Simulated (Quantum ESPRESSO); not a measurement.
# Te2Pd (Merenskyite) (P-3m1) in Quantum ESPRESSO: notebook

The runs below take Te2Pd (Merenskyite) through single point, with PBEsol+U.

Everything below comes from runs of Quantum ESPRESSO 7.5. Logs are shortened: lines on timing, memory, paths and dates and some standing lists are left out, and cuts for length are marked.

### 1 Starting point

It takes space group P-3m1 (No. 164, trigonal). Conventional cell: a = 4.037 Å, b = 4.037 Å, c = 5.126 Å, α = 90.00°, β = 90.00°, γ = 120.00°. Te (site symmetry 3m) is surrounded by 3 Pd at 2.66 Å. Around Pd (site symmetry -3m) lie 6 Te at 2.66 Å.

### 2 Single point, PBEsol+U

The input, pw.in:

```
&CONTROL
  calculation = 'scf'
  prefix = 'pwscf'
  outdir = './tmp'
  pseudo_dir = './pseudo'
  tprnfor = .true.
  tstress = .true.
  disk_io = 'nowf'
/
&SYSTEM
  ibrav = 0
  A = 4.0365
  nat = 3
  ntyp = 2
  ecutwfc = 60
  ecutrho = 440
  nbnd = 25
  input_dft = 'pbesol'
  occupations = 'smearing'
  smearing = 'fd'
  degauss = 0.00367493
/
&ELECTRONS
  conv_thr = 6d-10
  electron_maxstep = 120
  mixing_beta = 0.3
/
ATOMIC_SPECIES
Te   127.6000 Te_pbe_v1.uspp.F.UPF
Pd   106.4200 Pd_ONCV_PBE-1.0.oncvpsp.upf
CELL_PARAMETERS alat
   1.0000000000    0.0000000000    0.0000000000
  -0.5000000000    0.8660254038    0.0000000000
   0.0000000000    0.0000000000    1.2699616004
ATOMIC_POSITIONS alat
Te     0.5000000000    0.2886751346    0.9524712003
Te    -0.0000000001    0.5773502692    0.3174904001
Pd     0.0000000000    0.0000000000    0.0000000000
K_POINTS automatic
8 8 5 0 0 0
HUBBARD {atomic}
U Pd-4d 4.0
```

Potentials or basis: SSSP 1.3 efficiency PBE.

Launch:

```bash
$ OMP_NUM_THREADS=1 pw.x -in pw.in > pw.out
```

pw.out:

```text
This program is part of the open-source Quantum ESPRESSO suite
     for quantum simulation of materials; please cite
         "P. Giannozzi et al., J. Phys.:Condens. Matter 21 395502 (2009);
         "P. Giannozzi et al., J. Phys.:Condens. Matter 29 465901 (2017);
         "P. Giannozzi et al., J. Chem. Phys. 152 154105 (2020);
     in publications or presentations arising from this work. More details at

     IMPORTANT: XC functional enforced from input :
     Exchange-correlation= PBESOL
                           (   1   4  10   8   0   0   0)
     Any further DFT definition will be discarded
     Please, verify this is what you really want

     Message from routine setup:
     using ibrav=0 with symmetry is DISCOURAGED, use correct ibrav instead

     G-vector sticks info
     --------------------
     sticks:   dense  smooth     PW     G-vecs:    dense   smooth      PW
     Sum        1765     955    283                76169    30641    4735

     Using Slab Decomposition

     bravais-lattice index     =            0
     lattice parameter (alat)  =       7.6279  a.u.
     unit-cell volume          =     488.1268 (a.u.)^3
     number of atoms/cell      =            3
     number of atomic types    =            2
     number of electrons       =        30.00
     number of Kohn-Sham states=           25
     kinetic-energy cutoff     =      60.0000  Ry
     charge density cutoff     =     440.0000  Ry
     scf convergence threshold =      6.0E-10
     mixing beta               =       0.3000
     number of iterations used =            8  plain     mixing
     Exchange-correlation= PBESOL
                           (   1   4  10   8   0   0   0)
     Hubbard projectors: atomic
     Hubbard parameters of DFT+U (Dudarev formulation) in eV:
     U(Pd-4d) =  4.0000

     Internal variables: lda_plus_u =T, lda_plus_u_kind = 0

     Internal variables: orbital_resolved =F, hub_pot_fix =F, apply_U = F

     celldm(1)=   7.627880  celldm(2)=   0.000000  celldm(3)=   0.000000
     celldm(4)=   0.000000  celldm(5)=   0.000000  celldm(6)=   0.000000

     crystal axes: (cart. coord. in units of alat)
               a(1) = (   1.000000   0.000000   0.000000 )
               a(2) = (  -0.500000   0.866025   0.000000 )
               a(3) = (   0.000000   0.000000   1.269962 )

     reciprocal axes: (cart. coord. in units 2 pi/alat)
               b(1) = (  1.000000  0.577350 -0.000000 )
               b(2) = (  0.000000  1.154701  0.000000 )
               b(3) = (  0.000000 -0.000000  0.787425 )

     PseudoPot. # 1 for Te read from file:
     Te_pbe_v1.uspp.F.UPF
     Pseudo is Ultrasoft + core correction, Zval =  6.0
     Generated by new atomic code, or converted to UPF format
     Using radial grid of  891 points,  5 beta functions with:
                l(1) =   0
                l(2) =   0
                l(3) =   1
                l(4) =   1
                l(5) =   2
     Q(r) pseudized with  6 coefficients,  rinner =    1.800   1.800   1.800
                                                       1.800   1.800

     PseudoPot. # 2 for Pd read from file:
     Pd_ONCV_PBE-1.0.oncvpsp.upf
     Pseudo is Norm-conserving, Zval = 18.0
     Generated using ONCVPSP code by D. R. Hamann
     Using radial grid of 1410 points,  6 beta functions with:
                l(1) =   0
                l(2) =   0
                l(3) =   1
                l(4) =   1
                l(5) =   2
                l(6) =   2

     atomic species   valence    mass     pseudopotential
     Te                6.00   127.60000     Te( 1.00)
     Pd               18.00   106.42000     Pd( 1.00)

     12 Sym. Ops., with inversion, found

   Cartesian axes

     site n.     atom                  positions (alat units)
         1        Te     tau(   1) = (   0.5000000   0.2886751   0.9524712  )
         2        Te     tau(   2) = (  -0.0000000   0.5773503   0.3174904  )
         3        Pd     tau(   3) = (   0.0000000   0.0000000   0.0000000  )

     number of k points=    40  Fermi-Dirac smearing, width (Ry)=  0.0037
                       cart. coord. in units 2pi/alat
        k(    1) = (   0.0000000   0.0000000   0.0000000), wk =   0.0062500
        k(    2) = (   0.0000000   0.0000000   0.1574851), wk =   0.0125000
        k(    3) = (   0.0000000   0.0000000   0.3149702), wk =   0.0125000
        k(    4) = (   0.0000000   0.1443376   0.0000000), wk =   0.0375000
        k(    5) = (   0.0000000   0.1443376   0.1574851), wk =   0.0375000
        k(    6) = (   0.0000000   0.1443376   0.3149702), wk =   0.0375000
[... 32 lines left out ...]
        k(   39) = (  -0.1250000   0.5051815  -0.1574851), wk =   0.0750000
        k(   40) = (  -0.1250000   0.5051815  -0.3149702), wk =   0.0750000

     Dense  grid:    76169 G-vectors     FFT dimensions: (  54,  54,  72)

     Smooth grid:    30641 G-vectors     FFT dimensions: (  40,  40,  48)

     Initial potential from superposition of free atoms

     starting charge      29.9992, renormalised to      30.0000

     STARTING HUBBARD OCCUPATIONS:

     =================== HUBBARD OCCUPATIONS ===================
     ------------------------ ATOM    3 ------------------------
     Tr[ns(  3)] =   8.00000
     eigenvalues:
       0.800  0.800  0.800  0.800  0.800
     eigenvectors (columns):
       1.000  0.000  0.000  0.000  0.000
       0.000  1.000  0.000  0.000  0.000
       0.000  0.000  1.000  0.000  0.000
       0.000  0.000  0.000  1.000  0.000
       0.000  0.000  0.000  0.000  1.000
     occupation matrix ns (before diag.):
       0.800  0.000  0.000  0.000  0.000
       0.000  0.800  0.000  0.000  0.000
       0.000  0.000  0.800  0.000  0.000
       0.000  0.000  0.000  0.800  0.000
       0.000  0.000  0.000  0.000  0.800

     Number of occupied Hubbard levels =    8.0000

     Atomic wfc used for Hubbard projectors are NOT orthogonalized

     Starting wfcs are   18 randomized atomic wfcs +    7 random wfcs

     Self-consistent Calculation

     iteration #  1     ecut=    60.00 Ry     beta= 0.30
     Davidson diagonalization with overlap
     ethr =  1.00E-02,  avg # of iterations =  6.4

     =================== HUBBARD OCCUPATIONS ===================
     ------------------------ ATOM    3 ------------------------
     Tr[ns(  3)] =   9.77758
     eigenvalues:
       0.957  0.957  0.992  0.992  0.992
     eigenvectors (columns):
      -0.000 -0.000  0.000  0.000  1.000
       0.492 -0.559 -0.638 -0.199  0.000
      -0.559 -0.492  0.199 -0.638  0.000
      -0.501 -0.441 -0.221  0.710 -0.000
       0.441 -0.501  0.710  0.221 -0.000
     occupation matrix ns (before diag.):
       0.992 -0.000 -0.000 -0.000 -0.000
      -0.000  0.972 -0.000  0.000 -0.017
      -0.000 -0.000  0.972 -0.017 -0.000
      -0.000  0.000 -0.017  0.976  0.000
      -0.000 -0.017 -0.000  0.000  0.976

     Number of occupied Hubbard levels =    9.7776

     total energy              =    -305.61827146 Ry
     estimated scf accuracy    <       0.51821781 Ry

     iteration #  2     ecut=    60.00 Ry     beta= 0.30
     Davidson diagonalization with overlap
     ethr =  1.73E-03,  avg # of iterations =  2.2

     total energy              =    -305.72128437 Ry
     estimated scf accuracy    <       0.04727858 Ry

     iteration #  3     ecut=    60.00 Ry     beta= 0.30
     Davidson diagonalization with overlap
     ethr =  1.58E-04,  avg # of iterations =  3.7

     total energy              =    -305.72249617 Ry
     estimated scf accuracy    <       0.00996929 Ry

     iteration #  4     ecut=    60.00 Ry     beta= 0.30
     Davidson diagonalization with overlap
     ethr =  3.32E-05,  avg # of iterations =  3.3
[... 50 lines left out ...]
     total energy              =    -305.72457816 Ry
     estimated scf accuracy    <          1.3E-09 Ry

     iteration # 12     ecut=    60.00 Ry     beta= 0.30
     Davidson diagonalization with overlap
     ethr =  4.18E-12,  avg # of iterations =  3.9

     total energy              =    -305.72457817 Ry
     estimated scf accuracy    <          1.3E-09 Ry

     iteration # 13     ecut=    60.00 Ry     beta= 0.30
     Davidson diagonalization with overlap
     ethr =  4.18E-12,  avg # of iterations =  2.0

     End of self-consistent calculation

     =================== HUBBARD OCCUPATIONS ===================
     ------------------------ ATOM    3 ------------------------
     Tr[ns(  3)] =   9.43461
     eigenvalues:
       0.892  0.892  0.978  0.978  0.978
     eigenvectors (columns):
      -0.000 -0.000  1.000 -0.000 -0.000
       0.473 -0.604 -0.000 -0.610 -0.196
      -0.604 -0.473 -0.000  0.196 -0.610
      -0.505 -0.395  0.000 -0.234  0.731
       0.395 -0.505  0.000  0.731  0.234
     occupation matrix ns (before diag.):
       0.978 -0.000 -0.000 -0.000 -0.000
      -0.000  0.927 -0.000  0.000 -0.043
      -0.000 -0.000  0.927 -0.043 -0.000
      -0.000  0.000 -0.043  0.943  0.000
      -0.000 -0.043 -0.000  0.000  0.943

     Number of occupied Hubbard levels =    9.4346

          k = 0.0000 0.0000 0.0000 (  3863 PWs)   bands (ev):

   -74.1146 -39.8373 -39.8373 -39.7075  -3.2621   0.1720   3.5449   4.0860
     4.0860   5.6512   5.6512   7.5315  10.2925  10.2925  11.2630  11.2630
    12.2309  13.3632  15.8017  16.8152  16.8152  20.2953  20.2953  20.3924
    20.9565

          k = 0.0000 0.0000 0.1575 (  3828 PWs)   bands (ev):

   -74.1146 -39.8373 -39.8373 -39.7075  -3.0802  -0.4215   4.1080   4.1080
     4.1751   5.6349   5.6349   7.6926  10.0037  10.0037  11.3998  11.6849
    11.6849  13.7064  16.3243  16.4388  16.4388  19.2641  19.2641  20.3416
    21.1973

          k = 0.0000 0.0000 0.3150 (  3846 PWs)   bands (ev):

   -74.1147 -39.8373 -39.8373 -39.7075  -2.6032  -1.3753   4.1440   4.1440
     5.0240   5.6098   5.6098   8.2799   9.6995   9.6995   9.9200  12.2648
    12.2648  14.7253  15.9195  15.9195  16.7114  18.1829  18.1829  18.7150
    19.4955
[... 52 lines left out ...]
   -74.1145 -39.8412 -39.8382 -39.7069  -1.9902  -0.7766   3.7214   4.6469
     4.7250   5.6525   5.6724   6.6513   7.8814   8.0754   9.4666  10.6720
    11.8244  14.3362  15.3349  17.9784  19.2076  19.4112  20.7957  20.9807
    22.8418

          k = 0.0000 0.4330 0.3150 (  3826 PWs)   bands (ev):

   -74.1145 -39.8412 -39.8382 -39.7069  -1.7504  -1.0117   3.4862   4.5875
     4.6466   5.6584   5.6863   6.7167   7.3807   8.5840  10.4367  10.8752
    11.0227  14.6401  15.4189  18.6867  19.3277  19.5912  21.1866  21.4011
    21.6037

          k = 0.0000-0.5774 0.0000 (  3818 PWs)   bands (ev):

   -74.1145 -39.8419 -39.8383 -39.7067  -1.4993  -1.2453   3.8971   4.8113
     4.9886   5.8553   6.0753   6.9697   7.2472   7.4966   7.6069  10.5217
    12.8769  14.1789  16.3220  16.6155  16.9655  21.3668  21.7362  22.0099
    24.2447

          k = 0.0000-0.5774 0.1575 (  3820 PWs)   bands (ev):

   -74.1145 -39.8419 -39.8383 -39.7067  -1.5194  -1.1491   3.6826   4.7313
     4.9409   5.8497   6.0375   6.6187   6.8838   7.5311   8.6427  11.3580
    12.0711  14.3908  14.9488  17.7793  18.8195  20.8184  21.1685  22.2394
    23.5651

          k = 0.0000-0.5774 0.3150 (  3850 PWs)   bands (ev):

   -74.1145 -39.8419 -39.8383 -39.7068  -1.5294  -1.0082   3.3274   4.6186
     4.9502   5.8446   5.8596   6.1538   6.7486   8.0869   9.8576  10.9879
    11.8293  14.9816  15.2160  18.1111  19.1628  19.9324  22.2171  22.7799
    22.8413

          k = 0.1250 0.2165 0.0000 (  3837 PWs)   bands (ev):

   -74.1145 -39.8391 -39.8378 -39.7072  -2.7978  -0.2569   4.0387   4.4243
     4.4804   5.4658   5.6320   7.2362   8.1243   8.4557  10.9321  11.3362
    12.1454  15.3029  15.5721  17.3169  18.1981  18.3494  18.8855  19.2806
    21.6243

          k = 0.1250 0.2165 0.1575 (  3838 PWs)   bands (ev):

   -74.1145 -39.8391 -39.8378 -39.7072  -2.6320  -0.5985   3.8904   4.4047
     4.8714   5.3943   5.6060   7.3007   8.3679   8.8798  10.0161  11.4178
    12.3083  15.0836  16.0366  16.9035  17.6944  18.6004  19.2851  19.9144
    21.0580
[... 122 lines left out ...]
   -74.1145 -39.8412 -39.8382 -39.7069  -1.8319  -1.0616   4.0691   4.7467
     4.9617   5.5982   5.8197   6.6268   7.4541   7.8609   8.0590  12.1911
    12.2659  14.6848  15.1411  17.6752  18.5710  19.2459  20.9338  20.9620
    22.7248

          k = 0.0000 0.4330-0.3150 (  3826 PWs)   bands (ev):

   -74.1145 -39.8412 -39.8382 -39.7069  -1.4437  -1.3996   3.6937   4.6409
     4.7835   5.6204   5.7628   6.7723   6.9319   8.3809   9.5440  11.1745
    12.0016  14.9366  15.7920  17.6872  19.2115  19.4994  21.2160  21.2652
    22.1104

          k =-0.1250 0.3608-0.1575 (  3830 PWs)   bands (ev):

   -74.1145 -39.8405 -39.8384 -39.7069  -2.0951  -0.8688   4.1541   4.6327
     4.8913   5.3666   5.8258   6.7974   7.1816   8.4041   8.8338  11.3854
    12.4616  15.5461  15.9458  16.7335  18.0318  18.7093  20.2681  21.2302
    22.2774

          k =-0.1250 0.3608-0.3150 (  3833 PWs)   bands (ev):

   -74.1145 -39.8405 -39.8384 -39.7070  -1.6976  -1.3058   3.8443   4.4338
     4.9860   5.4485   5.7239   6.8984   7.5193   8.3825   9.3973  10.8545
    12.5467  15.5968  16.2319  17.4052  18.1898  19.0325  19.5290  21.0743
    21.9585

          k =-0.1250 0.5052-0.1575 (  3823 PWs)   bands (ev):

   -74.1144 -39.8415 -39.8388 -39.7067  -1.4990  -1.1856   3.9405   4.6485
     5.1465   5.5558   6.0020   6.3561   6.7295   7.6966   8.8237  11.0701
    12.0683  15.0217  15.7494  17.1085  19.1198  19.8064  20.7097  22.1451
    23.1165

          k =-0.1250 0.5052-0.3150 (  3830 PWs)   bands (ev):

   -74.1144 -39.8415 -39.8388 -39.7068  -1.3955  -1.1872   3.5928   4.4327
     5.1520   5.7807   5.9271   6.2057   6.6318   7.7462   9.0782  11.2729
    12.6643  15.4462  15.9677  17.8657  19.1504  19.2389  20.3983  21.3465
    22.6478

     the Fermi energy is    10.4341 ev

!    total energy              =    -305.72457817 Ry
     estimated scf accuracy    <          2.0E-11 Ry
     smearing contrib. (-TS)   =      -0.00107186 Ry
     internal energy E=F+TS    =    -305.72350631 Ry

     The total energy is F=E-TS. E is the sum of the following terms:
     one-electron contribution =    -184.49212736 Ry
     hartree contribution      =     104.23143320 Ry
     xc contribution           =     -53.38559642 Ry
     ewald contribution        =    -172.15299273 Ry
     Hubbard energy            =       0.07577700 Ry

     convergence has been achieved in  13 iterations

     Forces acting on atoms (cartesian axes, Ry/au):

     atom    1 type  1   force =    -0.00000000   -0.00000000   -0.03285051
     atom    2 type  1   force =     0.00000000   -0.00000000    0.03285051
     atom    3 type  2   force =    -0.00000000    0.00000000    0.00000000

     Total force =     0.046458     Total SCF correction =     0.000000

     Computing stress (Cartesian axis) and pressure

          total   stress  (Ry/bohr**3)                   (kbar)     P=       27.53
   0.00022446  -0.00000000  -0.00000000           33.02       -0.00       -0.00
  -0.00000000   0.00022446  -0.00000000           -0.00       33.02       -0.00
   0.00000000  -0.00000000   0.00011249            0.00       -0.00       16.55

=------------------------------------------------------------------------------=
   JOB DONE.
=------------------------------------------------------------------------------=
```

Run time: 69 s. Hardware: 1 thread of Arm Neoverse V2, shared host; peak memory 0.28 GiB.

Results:

```
Free energy            : -4159.5948 eV
Pressure               : 2.8 GPa
Largest force          : 0.845 eV/Å
Band gap on the k mesh : none (metal or under the smearing width)
```

Forces on the atoms (eV/Å):
```
Te   0.000  0.000 -0.845
Te   0.000  0.000  0.845
Pd   0.000  0.000  0.000
```

Eigenvalues of the final occupation matrices:
| site | spin | trace | eigenvalues |
| --- | --- | --- | --- |
| Pd 3 4d | each | 4.72 | 0.89 0.89 0.98 0.98 0.98 |

Caveat: the potentials were made for another functional, which shifts forces and pressure; the cell's inner coordinates are idealised or old, which leaves forces on the atoms; U without spin polarisation on a metal has little footing; the U is typed as a test and isn't derived for this compound.

### 3 Single point, PBEsol+U

Edit pw.in of step 2 so:

```diff
@@ -41,2 +41,2 @@
 HUBBARD {atomic}
-U Pd-4d 4.0
+U Pd-4d 5.0
```

Potentials or basis: SSSP 1.3 efficiency PBE.

Launch:

```bash
$ OMP_NUM_THREADS=1 pw.x -in pw.in > pw.out
```

Wall time 65 s (1 thread of Arm Neoverse V2, shared host); peak memory 0.28 GiB.

The run converged. Its results:

- Free energy: -4159.3419 eV
- Pressure: 2.6 GPa
- Largest force: 0.842 eV/Å
- Band gap on the k mesh: none (metal or under the smearing width)

Forces in eV/Å, atoms in the order of the input:
```
Te   0.000  0.000 -0.842
Te   0.000  0.000  0.842
Pd   0.000  0.000  0.000
```

Stress tensor (GPa, compression positive):
```
3.20 0.00 0.00
0.00 3.20 0.00
0.00 0.00 1.45
```

Levels at points of the mesh, in eV from the Fermi level:
```tsv
k point	band 11	band 12	band 13	band 14	band 15	band 16	band 17	band 18	band 19	band 20
(0.00, 0.00, 0.00)	-5.07	-3.00	-0.12	-0.12	0.83	0.83	1.81	2.95	5.41	6.42
(0.00, -0.50, 0.00)	-4.59	-3.45	-3.16	-2.92	-2.89	0.08	2.45	3.78	5.92	6.21
```

Eigenvalues of the final occupation matrices:
| site | spin | trace | eigenvalues |
| --- | --- | --- | --- |
| Pd 3 4d | each | 4.73 | 0.90 0.90 0.98 0.98 0.98 |

Caveat: the potentials were made for another functional, which shifts forces and pressure; the cell's inner coordinates are idealised or old, which leaves forces on the atoms; U without spin polarisation on a metal has little footing; the U is typed as a test and isn't derived for this compound. The run has no spin-orbit coupling, so splittings on Te are missing.
